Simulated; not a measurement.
This is a single-point calculation with a plane-wave code on a 3-atom cell of PtSeS (P3m1) from a materials database; the level of theory is HSE06. The cell was relaxed with r2SCAN+rVV10 and then strained (uniaxial -1.35 % along z, other directions held), with the atoms relaxed again with r2SCAN+rVV10; k points keep the names of the unstrained zone.

The input:
```yaml
crystal:
  lattice:
    - [3.6419183346, 0.0, 0.0]
    - [-1.8209591673, 3.1539937962, 0.0]
    - [0.0, 0.0, 5.1022770293]
  atoms:
    - { symbol: Pt, position: [0.3333333333, 0.6666666667, 0.0080636373] }
    - { symbol: Se, position: [0.0, 0.0, 0.7487497068] }
    - { symbol: S, position: [0.6666666667, 0.3333333333, 0.2431866559] }
kpoints:
  mp_grid: { grid: [6, 6, 4] }
  band_path:
    path:
      - [0.0, 0.0, 0.0]
      - [0.5, 0.0, 0.0]
      - [0.3333333333, 0.3333333333, 0.0]
      - [0.0, 0.0, 0.5]
      - [0.5, 0.0, 0.5]
      - [0.3333333333, 0.3333333333, 0.5]
      - [0.0, 0.25, 0.3333333333]
      - [0.0, 0.28776, 0.292969]
    npoints: 1
hamiltonian:
  xc: hse06
scf:
  occupations: { method: fermi_dirac, width: 0.02 }
  n_extra_bands: 4
output:
  forces: true
  stress: true
  eigenvalues: true
```

Command: `dft run input.yaml --threads 4 --pin off --max-ram 4608MiB --backend cpu --events-out ev --progress --plain --runs-dir out`.

Problem. What wall time did it need on 4 threads of Intel(R) Xeon(R) Processor @ 2.70GHz (shared host), load about 0.9 per core, and what peak of host memory did it reach?

Solution. About 110 s, with a peak of 2 GiB.

Abridged output:
```
scf.n_extra_bands = 4 over 20 filled bands (N_el = 40.0): the run solves 24 bands
Functional definition: HSE06
Crystal: 3 atoms, lattice volume = 58.608 Å³
Basis set: ecut = 420 eV, 1145 PW (Γ)
Symmetry: 6 space group operations
Space group: P3m1 (ITA 156)
k-points: 24 of 144 (time reversal used)
[warm-up without exact exchange]
SCF iter   1: HF=-18895.209350 eV  Δρ=5.73e-3  dr2=2.19e-2
SCF iter   2: HF=-18895.213100 eV  Δρ=5.69e-3  dr2=3.94e-2
SCF iter   3: HF=-18895.206256 eV  Δρ=1.40e-3  dr2=9.66e-4
SCF iter   4: HF=-18895.206297 eV  Δρ=4.74e-4  dr2=1.96e-4
SCF iter   5: HF=-18895.206311 eV  Δρ=2.73e-4  dr2=5.55e-5
SCF iter   6: HF=-18895.206312 eV  Δρ=9.75e-5  dr2=3.84e-6
SCF iter   7: HF=-18895.206316 eV  Δρ=2.05e-5  dr2=7.37e-8
SCF iter   8: HF=-18895.206316 eV  Δρ=4.52e-6  dr2=4.79e-9
SCF iter   9: HF=-18895.206316 eV  Δρ=1.01e-6  dr2=4.28e-10
SCF 1 converged in 9 iterations: F = -18895.206316 eV  dr2 = 4.28e-10
[exact exchange on]
Exchange kernel: α = 0.2500, screened, ω = 0.2079 Å⁻¹, Wigner–Seitz truncation, v(0) = 1045.9617 eV·Å³, q-mesh 6×6×4
SCF iter   1: HF=-18899.451067 eV  Δρ=7.22e-3  dr2=1.33e-2
SCF iter   2: HF=-18899.444760 eV  Δρ=4.36e-3  dr2=8.35e-3
SCF iter   3: HF=-18899.444244 eV  Δρ=2.38e-3  dr2=6.29e-3
SCF iter   4: HF=-18899.443084 eV  Δρ=7.63e-4  dr2=1.81e-3
SCF iter   5: HF=-18899.457882 eV  Δρ=1.54e-3  dr2=5.32e-4
SCF iter   6: HF=-18899.457741 eV  Δρ=2.87e-4  dr2=9.22e-5
SCF iter   7: HF=-18899.458229 eV  Δρ=3.33e-4  dr2=3.20e-5
SCF iter   8: HF=-18899.458221 eV  Δρ=2.45e-5  dr2=3.39e-6
SCF 2 stopped early in 8 iterations: F = -18899.458221 eV  dr2 = 3.39e-6
hybrid outer 1: dexx = +1.829e-2 eV, tail = 1.24e-4 eV
SCF iter   1: HF=-18899.458497 eV  Δρ=1.21e-4  dr2=3.17e-6
SCF iter   2: HF=-18899.458498 eV  Δρ=3.79e-5  dr2=6.28e-7
SCF iter   3: HF=-18899.458500 eV  Δρ=2.31e-5  dr2=1.59e-7
SCF iter   4: HF=-18899.458500 eV  Δρ=4.72e-6  dr2=2.74e-8
SCF iter   5: HF=-18899.458500 eV  Δρ=6.40e-6  dr2=4.02e-8
SCF iter   6: HF=-18899.458500 eV  Δρ=1.26e-6  dr2=2.72e-9
SCF iter   7: HF=-18899.458500 eV  Δρ=8.52e-7  dr2=4.70e-10
SCF iter   8: HF=-18899.458500 eV  Δρ=1.85e-7  dr2=8.73e-11
SCF 3 converged in 8 iterations: F = -18899.458500 eV  dr2 = 8.73e-11
hybrid outer 2: dexx = +2.700e-6 eV, tail = 6.72e-8 eV, Δε = 2.27e-3 eV, ΔF = 9.56e-3 eV/Å
SCF iter   1: HF=-18899.458500 eV  Δρ=4.86e-6  dr2=3.67e-9
SCF iter   2: HF=-18899.458500 eV  Δρ=8.16e-7  dr2=5.26e-10
SCF iter   3: HF=-18899.458500 eV  Δρ=6.51e-7  dr2=1.33e-10
SCF 4 converged in 3 iterations: F = -18899.458500 eV  dr2 = 1.33e-10
hybrid outer 3: dexx = +2.671e-9 eV, tail = 3.22e-10 eV, Δε = 1.18e-4 eV, ΔF = 4.75e-4 eV/Å
Free energy (F): -18899.458500 eV
Fermi energy:    12.062279 eV
--- Per-component energies (eV) ---
  E_band       = -753.295662
  E_kinetic    = 860.564340
  E_local      = -5193.068244
  E_nonlocal   = -367.182581
  E_hartree    = 2304.580436
  E_xc         = -370.069145
  E_vxc        = -388.424562
  E_exx        = -143.197822
  E_paw        = -11917.319681
  E_vpaw       = 12.050294
  E_ewald      = -4070.573286
  E_core_change = -3.192121
--- Forces (eV/Å), atoms counted from 1 ---
  atom   1  Pt      0.00000      0.00000    -0.02121
  atom   2  Se      0.00000      0.00000      0.34140
  atom   3  S       0.00000      0.00000    -0.32017
--- Stress (GPa, compression-positive) ---
       -0.681495       0.000000       0.000000
        0.000000      -0.681495       0.000000
        0.000000       0.000000       0.185352
  P = ⅓ Tr σ = -0.3925 GPa (-3.925 kbar)
```

bands.tsv, columns around the gap (it counts bands from 0):
```tsv
# k_distance	band_15	band_16	band_17	band_18	band_19	band_20	band_21	band_22	band_23
# fermi_ev = 12.062280
# [0, 0, 0] at k_distance = 0.000000
# [0.5, 0, 0] at k_distance = 0.996068
# [0.3333333333, 0.3333333333, 0] at k_distance = 1.571148
# [0, 0, 0.5] at k_distance = 2.875750
# [0.5, 0, 0.5] at k_distance = 3.871818
# [0.3333333333, 0.3333333333, 0.5] at k_distance = 4.446898
# [0, 0.25, 0.3333333333] at k_distance = 5.234857
# [0, 0.28776, 0.292969] at k_distance = 5.325019
# levels_relative_to = fermi_ev
0.000	-5.238	-3.519	-1.634	-1.634	-0.231	1.796	1.796	4.303	5.224
0.996	-4.706	-4.517	-4.319	-4.108	-3.674	1.134	2.586	5.436	6.444
1.571	-5.797	-5.044	-3.449	-2.663	-2.502	0.245	0.544	4.885	8.347
2.876	-5.270	-3.536	-2.322	-1.984	-1.984	2.577	2.577	5.427	7.138
3.872	-4.702	-4.592	-4.207	-3.514	-2.071	1.369	2.027	5.101	5.378
4.447	-5.311	-5.074	-4.688	-3.449	-3.300	1.892	2.457	7.161	7.894
5.235	-5.503	-4.390	-2.214	-1.976	-0.988	0.300	1.266	4.902	6.686
5.325	-5.457	-4.488	-2.470	-2.241	-0.990	0.190	1.324	4.786	6.400
```
In order the rows are Γ, M, K, A, L, H, (0, 1/4, 1/3), (0, 0.288, 0.293).

HSE06 gives an indirect gap of 0.42 eV, from Γ to k = (0, 0.288, 0.293); the least direct gap is 1.18 eV at k = (0, 0.288, 0.293). The gap is the least over the mesh and the extra points. With the atoms held, the mean pressure is -0.4 GPa (compression positive). (The program warns that its thresholds are loose for a hybrid's stress.) The largest force is 0.34 eV/Å.

The values are computed, spin-unpolarised, and not measurements.

No spin-orbit coupling is included; it can move band edges with weight on the heavy atoms by tenths of an eV.

The meshes of the hybrids are coarse, so their gaps aren't converged to the digits shown.
